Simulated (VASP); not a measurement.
## TbTe under changes of volume

One of the cells (29.083 Å³/atom); the others are scaled copies at fixed shape and fractional positions:

```
Tb Te
1.0
     0.00000    3.07523    3.07523
     3.07523    0.00000    3.07523
     3.07523    3.07523    0.00000
Tb Te
1 1
Direct
  0.00000 0.00000 0.00000
  0.50000 0.50000 0.50000
```

```yaml
Program: VASP 6.6.1
Functional: PBE
Potentials_or_basis: VASP PAW PBE potentials, release 64 (Tb, Te)
Cutoff: 520 eV
k_mesh: 8 × 8 × 8
Occupations: fermi-dirac, width 0.05 eV
Spin: collinear spin, ferromagnetic start
Starting_moments: "[6.0, 0.0] μB"
```

```csv
volume (Å³/atom),energy over the lowest point (meV/atom),pressure (GPa),moment (μB per cell)
26.802,104.43,9.4,5.61
27.372,?,?,?
27.942,49.46,6.1,5.60
29.083,16.00,3.4,5.59
29.653,6.03,2.3,5.58
30.223,0.00,1.2,5.58
```

Q: What does the run at 27.372 Å³/atom give?

A: Energy over the lowest point 73.97 meV/atom; pressure 7.7 GPa; moment 5.60 μB per cell.

Worked out: A Birch-Murnaghan fit of order 3 (a polynomial in V^(-2/3)) to the other rows has its minimum at 30.95 Å³/atom, just outside them, with B0 = V·E''(V) = 47 GPa and B' = 4.6. It gives 73.96 meV/atom at 27.372 Å³/atom, against the run's 73.97, and -dE/dV = 7.7 GPa, against 7.7. A straight line through the other rows of the moment, of slope -0.00937 μB per Å³/atom, gives 5.60 μB, against the run's 5.60.

Energies are extrapolated to zero smearing.

Caveats: the magnetic or orbital state may not be the lowest; without U or exact exchange the f levels are misplaced, which can close gaps and shift moments and volumes.

Run times: 6 timed runs behind this (PBE equation of state; inputs of 2 atoms) needed 1.8 to 2.5 min of wall time each (median 2 min), on one MPI rank of Intel Xeon Platinum 8488C (Sapphire Rapids). Launch command: `mpirun -np 1 vasp_std > vasp.out`. The hosts were shared, so the times are rough.
